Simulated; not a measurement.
**Calculated electric field gradients for BaTiO3**

The cell is a structure deposited in the COD whose atoms were relaxed with PBE, the cell held.

```cif
data_structure
_symmetry_space_group_name_H-M 'P 1'
_symmetry_Int_Tables_number 1
_cell_length_a 4.0041
_cell_length_b 4.0041
_cell_length_c 4.0041
_cell_angle_alpha 89.852
_cell_angle_beta 89.852
_cell_angle_gamma 89.852
_cell_volume 64.20
loop_
_atom_site_label
_atom_site_type_symbol
_atom_site_fract_x
_atom_site_fract_y
_atom_site_fract_z
_atom_site_occupancy
Ba1 Ba 0.99805 0.99805 0.99805 1
Ti2 Ti 0.48636 0.48636 0.48636 1
O3 O 0.51010 0.51010 0.01669 1
O4 O 0.01669 0.51010 0.51010 1
O5 O 0.51010 0.01669 0.51010 1
```

Atom numbers follow the list; atoms alike are taken as one site, whose name carries the number of the first.

All values are calculated (DFT, r2SCAN, plane waves and PAW, scalar-relativistic, 500 eV cutoff, Γ-centred 8×8×8 k-points, Fermi–Dirac smearing 0.02 eV), not measured.

C_Q = eQV_zz/h, which is 24.18 MHz for Q = 1 b and V_zz = 10²¹ V/m²; η = (V_xx − V_yy)/V_zz.

135Ba: I = 3/2, Q = 153.0 mb; Ti-49: I = 7/2, Q = 247.0 mb; ¹⁷O: I = 5/2, Q = -25.58 mb. Q values from Pyykkö, Mol. Phys. 116, 1328 (2018).

Task: What field gradients does the calculation give at each kind of site?

Result: 

```json
{"site": "Ba", "atoms (order as listed)": "1", "first shell": "12 O at 2.77–2.90 Å", "V_zz (10²¹ V/m²)": "0.35", "η": "0.00", "C_Q (MHz)": "1.31"}
{"site": "Ti", "atoms (order as listed)": "2", "first shell": "6 O at 1.88–2.13 Å", "V_zz (10²¹ V/m²)": "1.02", "η": "0.00", "C_Q (MHz)": "6.12"}
{"site": "O", "atoms (order as listed)": "3, 4, 5", "first shell": "2 Ti at 1.88–2.13 Å, angle 172°; also 4 Ba at 2.77–2.90 Å", "V_zz (10²¹ V/m²)": "2.56", "η": "0.02", "C_Q (MHz)": "-1.58"}
```

An axis of threefold or higher order runs through Ba and Ti, so V_zz lies along it and η is zero. At O V_zz points along the line of its two bonds (within 3°).

Without spin–orbit coupling (the program notes it for Ba) the gradients can shift by some per cent, and by up to a factor of two, as the program warns.

Cost: the run behind this (5 atoms in its input) took 21 s of wall time on one thread of Intel Xeon Platinum 8488C (Sapphire Rapids), with a peak memory of 0.58 GiB. Command: `dft run input.yaml --threads 1 --pin off --max-ram 3072MiB --backend cpu --events-out ev --progress --plain --runs-dir out`. The host was shared, and the program was a development build.
